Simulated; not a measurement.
**What a change of settings does to a run on Sr**

The cell is COD entry 1540836, as deposited and not checked against the literature; nothing was relaxed. The listed cell was then made from it by scaling, straining or moving an atom.

First run: DFT, PBE, all-electron LAPW, scalar-relativistic.

Command: `dft run input.yaml --threads 1 --pin off --max-ram 2048MiB --backend cpu --events-out ev --progress --plain --runs-dir out` The run took about 4 s on 1 thread of a shared machine.

```yaml
crystal:
  lattice:
    - [4.3385441004, 0.0, 0.0]
    - [-2.1692720502, 3.7572894063, 0.0]
    - [0.0, 0.0, 7.0966901024]
  atoms:
    - { symbol: Sr, position: [0.3333333333, 0.6666666667, 0.25] }
    - { symbol: Sr, position: [0.6666666667, 0.3333333333, 0.75] }
kpoints:
  mp_grid: { grid: [10, 10, 5] }
scf:
  occupations: { method: fermi_dirac, width: 0.08 }
hamiltonian:
  xc: pbe
  pseudopotentials: { kind: all_electron, lapw: { basis_error: 0.001 } }
output:
  forces: true
  stress: true
  eigenvalues: true
```

Result: converged; pressure -0.49 GPa; no gap on the k mesh; 7 SCF iterations.

The input is then changed:

```diff
@@ -8,5 +8,5 @@
     - { symbol: Sr, position: [0.6666666667, 0.3333333333, 0.75] }
 kpoints:
-  mp_grid: { grid: [10, 10, 5] }
+  mp_grid: { grid: [3, 3, 2] }
 scf:
   occupations: { method: fermi_dirac, width: 0.08 }
```

What does the second run give?

It converged; energy at zero smearing +119.3 meV/atom from the first run; pressure -0.46 GPa; no gap on the k mesh; 7 SCF iterations.
